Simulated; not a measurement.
# CrCl3: the effect of Hubbard term

Crystal: CrCl3.

```
Cr Cl
1.0
     2.99806    1.73093    5.96174
    -2.99806    1.73093    5.96174
     0.00000   -3.46186    5.96174
Cr Cl
2 6
Direct
  0.33347 0.33347 0.33347
  0.66653 0.66653 0.66653
  0.92562 0.28101 0.56935
  0.43065 0.07438 0.71899
  0.07438 0.71899 0.43065
  0.28101 0.56935 0.92562
  0.71899 0.43065 0.07438
  0.56935 0.92562 0.28101
```

The cell is a database's computed one.

Alike in all runs:

* Program: an electronic-structure code
* Task: projected density of states
* Functional: PBEsol
* Potentials or basis: built-in PAW
* Cutoff: 420 eV (not typed: the program's choice for these potentials)
* k mesh: 6 × 6 × 6
* Occupations: fermi-dirac, width 0.05 eV
* Spin: collinear spin, ferromagnetic start
* Starting moments: [3.0, 3.0, 0.0, 0.0, 0.0, 0.0, 0.0, 0.0] μB
* Hubbard projectors: ortho-atomic (the default)
* Double counting: fll (the default)

```tsv
Hubbard term	gap on the mesh (eV)	pressure (GPa)	largest force (eV/Å)
none	1.57	-1.9	0.33
Cr d U = 1 eV	1.86	-1.4	0.25
Cr d U = 2 eV	2.07	-0.9	0.17
Cr d U = 3 eV	?	?	?
Cr d U = 4 eV	2.29	0.2	0.02
Cr d U = 5 eV	2.31	0.7	0.09
Cr d U = 6 eV	2.27	1.3	0.18
Cr d U = 8 eV	2.13	2.6	0.38
```

Task: What does the run with Hubbard term Cr d U = 3 eV give?

Result: gap on the mesh 2.21 eV; pressure -0.4 GPa; largest force 0.09 eV/Å.

Worked out: A parabola through the other rows of the gap on the mesh, of slope 0.118 eV per eV there, gives 2.19 eV, against the run's 2.21. A parabola through the other rows of the pressure, of slope 0.535 GPa per eV there, gives -0.4 GPa, against the run's -0.4. A parabola through the other rows of the largest force, of slope -0.0335 eV/Å per eV there, gives 0.09 eV/Å, against the run's 0.09.

Caveats: only a ferromagnetic start was run, and an antiferromagnetic order may lie lower in energy; the PAW data sets come from PBE, with cores solved anew for the run's functional, which leaves a small shift of forces and pressure; the density of states is complete only up to the lowest level of the last band computed; the magnetic or orbital state may not be the lowest (some runs).

A k mesh can miss the band edges.

Run times: 8 timed runs behind this (inputs of 8 atoms) took 52 to 83 s of wall time each (median 60 s), on 4 threads of Arm Neoverse V2. Launch command: `dft run input.yaml --threads 4 --pin off --max-ram 11264MiB --backend cpu --events-out ev --progress --plain --runs-dir out`. The hosts were shared, and the program was a development build.
